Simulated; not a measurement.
**Zone-centre phonons of ScAs: input and output**

Method: DFT LDA, scalar-relativistic, plane waves, PAW.

Launched with:
```bash
dft run input.yaml --threads 1 --pin off --max-ram 1228MiB --backend cpu --events-out ev --progress --plain --runs-dir out
```

Input (bare energies are in eV):
```yaml
crystal:
  lattice:
    - [0.0, 2.6769946464, 2.6769946464]
    - [2.6769946464, 0.0, 2.6769946464]
    - [2.6769946464, 2.6769946464, 0.0]
  atoms:
    - { symbol: Sc, position: [0.0, 0.0, 0.0] }
    - { symbol: As, position: [0.5, 0.5, 0.5] }
basis:
  ecutwfc: 420
kpoints:
  mp_grid: { grid: [14, 14, 14] }
hamiltonian:
  xc: lda
scf:
  occupations: { method: fermi_dirac, width: 0.15 }
output:
  eigenvalues: true
phonons:
  method: dfpt
  eigenvectors: true
```

The end of the output:
```
--- Phonons (Γ-DFPT): 2 representative perturbations + reference, on 244 of 2744 k-points (Σ response iterations 6) ---
  k mesh reduced under 8 symmetry operations, with k and −k counted as one. Each operation leaves every solved perturbation unchanged. A smaller set is not used because it would not reduce the number of displacements ...
  ASR residual: 5.961e-4 → 0.000e0 eV/Å²; symmetrization residual: 1.705e-5 eV/Å²
  ASR residual per site (eV/Å²): 5.96e-4 7.82e-7
  Γ frequencies (cm⁻¹): 0.00 0.00 0.00 257.85 257.85 257.85
  non-analytic LO–TO correction: not included (Born effective charges unavailable; polar crystals: no LO–TO splitting at Γ)
```

In a metal, frequencies and elastic constants depend on the k mesh and the smearing, soft modes and shear constants most.

Cost: the LDA phonon run behind this took 2.1 min on one thread (processor not recorded). The program was a development build.
